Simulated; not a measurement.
# Ta2H: the cost of one run

Computed with an electronic-structure code (DFT PBEsol, with the methods named in each step, unless a step's input says otherwise).

1 further run of the same task is left out (it didn't finish). Runs told in other sessions of the task aren't counted.

## Step 1: The system as given

Symmetry: C222, No. 21, orthorhombic system. Conventional cell: a = 3.441 Å, b = 4.743 Å, c = 4.759 Å, α = 90.00°, β = 90.00°, γ = 90.00°. Ta (site symmetry 2) is surrounded by 2 H at 1.93 Å. H (site symmetry 222) has 4 Ta at 1.93 Å in its first shell of neighbours.

As a file:

```cif
data_structure
_symmetry_space_group_name_H-M 'C222'
_symmetry_Int_Tables_number 21
_cell_length_a 3.4410
_cell_length_b 4.7429
_cell_length_c 4.7586
_cell_angle_alpha 90.000
_cell_angle_beta 90.000
_cell_angle_gamma 90.000
_cell_volume 77.66
loop_
_atom_site_label
_atom_site_type_symbol
_atom_site_symmetry_multiplicity
_atom_site_Wyckoff_symbol
_atom_site_fract_x
_atom_site_fract_y
_atom_site_fract_z
_atom_site_occupancy
Ta1 Ta 4 k 0.25000 0.25000 0.26457 1
H1 H 2 a 0.00000 0.00000 0.00000 1
```

The file gives the conventional cell by its symmetry; the runs use the cell typed in the input.

Atoms are numbered in the order of the input: Ta1, Ta2, H3.

## Step 2: The bond as given, LAPW

input.yaml

```yaml
crystal:
  lattice:
    - [1.7204951073, -2.3714690318, 0.0]
    - [1.7204951073, 2.3714690318, 0.0]
    - [0.0, 0.0, 4.75856939]
  atoms:
    - { symbol: Ta, position: [0.0, 0.5, 0.26456977] }
    - { symbol: Ta, position: [0.5, 0.0, 0.73543023] }
    - { symbol: H, position: [0.0, 0.0, 0.0] }
kpoints:
  mp_grid: { grid: [10, 10, 6] }
scf:
  occupations: { method: fermi_dirac, width: 0.05 }
hamiltonian:
  xc: pbesol
  pseudopotentials: { kind: all_electron, lapw: { basis_error: 0.001 } }
output:
  forces: true
  stress: true
  eigenvalues: true
  populations: true
```

Launch:

```sh
dft run input.yaml --threads 1 --pin off --max-ram 3072MiB --backend cpu --events-out ev --progress --plain --runs-dir out
```

**Question.** How long does this run take on 1 thread of Intel Xeon 6975P-C (Granite Rapids), shared host, and how much memory does it need?

About 75 s, with a peak of 0.68 GiB.
